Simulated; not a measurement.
Runs of the program on YbSe. It takes space group Fm-3m (No. 225, cubic). The conventional cell has a = 5.867 Å, b = 5.867 Å, c = 5.867 Å, α = 90.00°, β = 90.00°, γ = 90.00°. Around Yb (site symmetry m-3m) lie 6 Se at 2.93 Å. Around Se (site symmetry m-3m) lie 6 Yb at 2.93 Å.

| task | level | potentials or basis | U | cutoff (eV) | basis error allowed | gap on the mesh (eV) | pressure (GPa) | moment (μB) |
| --- | --- | --- | --- | --- | --- | --- | --- | --- |
| band structure | PBEsol | all-electron LAPW, scalar-relativistic | - | 248 | 0.001 eV/atom | - | -3.5 | 0.00 |
| density of states | PBEsol+U | all-electron LAPW, scalar-relativistic | Yb f U = 8 eV | 248 | 0.001 eV/atom | 1.17 | (b) | 0.00 |
| band structure | PBEsol | all-electron LAPW, non-relativistic | - | 220 | 0.001 eV/atom | 1.02 | (a) | 0.00 |
| density of states | PBEsol+U | all-electron LAPW, scalar-relativistic | Yb f U = 4 eV | 248 | 0.001 eV/atom | 0.37 | -1.1 | 0.00 |
| band structure | r2SCAN | all-electron LAPW, scalar-relativistic | - | 248 | 0.001 eV/atom | - | (d) | 0.00 |
| density of states | PBEsol+U | all-electron LAPW, scalar-relativistic | Yb f U = 6 eV | 248 | 0.001 eV/atom | 0.85 | -0.5 | 0.00 |
| band structure | PBEsol | all-electron PAW datasets made for the crystal | - | 280 | - | - | -3.5 | 0.00 |
| density of states | PBEsol+U | all-electron LAPW, scalar-relativistic | Yb f U = 2 eV | 248 | 0.001 eV/atom | none | -2.2 | 0.00 |
| band structure | LDA | all-electron LAPW, scalar-relativistic | - | 247 | 0.001 eV/atom | - | (c) | 0.00 |
| band structure | PBEsol | all-electron LAPW, inner shells corrected to Dirac's equation | - | 248 | 0.001 eV/atom | - | -3.5 | 0.00 |

Alike in all rows: spin collinear, ferromagnetic start; cell as given; k mesh 8 × 8 × 8; smearing fermi-dirac 0.05 eV.

Problem. Estimate the missing entries.

Solution. (a) 4.6; (b) -0.1; (c) -5.8; (d) -1.2.

Caveats: an open f shell can end in a state above the lowest; spin-orbit coupling is left out, which moves the levels of the heavy elements; without U or exact exchange the f levels are misplaced, which can close gaps and shift moments and volumes (some runs); the magnetic state may not be the lowest (some runs); U is the effective U less J, on atomic orbitals that reach past the spheres (some runs); relativity is left out, which matters for the heavier elements (some runs).

A k mesh can miss the band edges, and the runs leave out spin-orbit coupling on Se, Yb.

A gap of «none» marks a metal or a gap under the smearing width.

Not every run made on this cell is shown here.

Run times: 10 timed runs behind this (inputs of 2 atoms) needed 26 s to 3 min of wall time each (median 46 s), on 2 threads of various AMD EPYC, Arm Neoverse and Intel Xeon processors. For example: PBEsol band structure (4 runs), 26 to 39 s each; LDA band structure, 38 s; r2SCAN band structure, 53 s. Launch command: `dft run input.yaml --threads 2 --pin off --max-ram 6144MiB --backend cpu --events-out ev --progress --plain --runs-dir out`. The times give a sense of scale, and aren't a controlled comparison. The hosts were shared, and the program was a development build.
